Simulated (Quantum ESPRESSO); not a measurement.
# CsSe: single point with B86bPBE

The system is CsSe.

```
CELL_PARAMETERS angstrom
4.35817 0.00000 0.00000
0.00000 4.35817 0.00000
0.00000 0.00000 4.35817
ATOMIC_POSITIONS crystal
Cs 0.00175 0.94840 0.00005
Se 0.49825 0.55160 0.49995
```

The cell comes from a database or a generator and needn't be the stable form of this composition.

```json
{"Program": "Quantum ESPRESSO 7.5", "Task": "single point", "Functional": "B86bPBE", "Potentials or basis": "PseudoDojo 0.4.1 SR PBEsol standard", "Cutoff": "1170 eV", "Density cutoff": "4680 eV", "k mesh": "6 × 6 × 6", "Occupations": "cold, width 0.2 eV", "Spin": "no spin polarisation", "Mixing beta": "0.5", "Most SCF iterations": "120", "SCF threshold": "4e-10 Ry"}
```

The pressure is 0.7 GPa, the largest force is 0.431 eV/Å and the band gap on the k mesh is none (metal or under the smearing width).

Forces in eV/Å, atoms in the order of the input:
```
Cs  -0.021  0.431 -0.001
Se   0.021 -0.431  0.001
```

Stress tensor (GPa, compression positive):
```
 1.03 -0.05  0.00
-0.05  0.03  0.00
 0.00  0.00  1.03
```

Levels at points of the mesh, in eV from the Fermi level:
```
              k point  band 10  band 11  band 12  band 13  band 14  band 15  band 16  band 17
   (0.00, 0.00, 0.00)    -7.13     0.04     0.20     0.20     3.82     4.02     4.50     8.05
  (0.00, 0.00, -0.50)    -7.07    -1.38    -0.10     0.06     5.00     6.22     6.69     6.94
 (0.00, -0.50, -0.50)    -7.02    -0.60    -0.60     0.15     4.43     4.83     6.36     6.50
(-0.50, -0.50, -0.50)    -7.53    -1.19    -1.10    -1.10     6.98     6.98     8.08     8.09
  (-0.50, 0.00, 0.00)    -7.07    -1.38    -0.10     0.06     5.00     6.22     6.69     6.94
  (0.00, -0.50, 0.00)    -7.09    -1.42     0.01     0.01     4.95     6.79     7.14     7.30
  (-0.50, 0.00, 0.50)    -7.02    -0.52    -0.52     0.20     4.44     5.06     6.44     6.44
  (-0.50, 0.50, 0.00)    -7.02    -0.61    -0.60     0.15     4.43     4.83     6.36     6.50
```

Run time: 2.2 min on 1 thread of AMD EPYC 9R14 (Zen 4), on a shared host, peak memory 0.37 GiB.

Caveat: the potentials were made for another functional, which shifts forces and pressure. Spin-orbit coupling is left out, which matters for the levels of Cs.
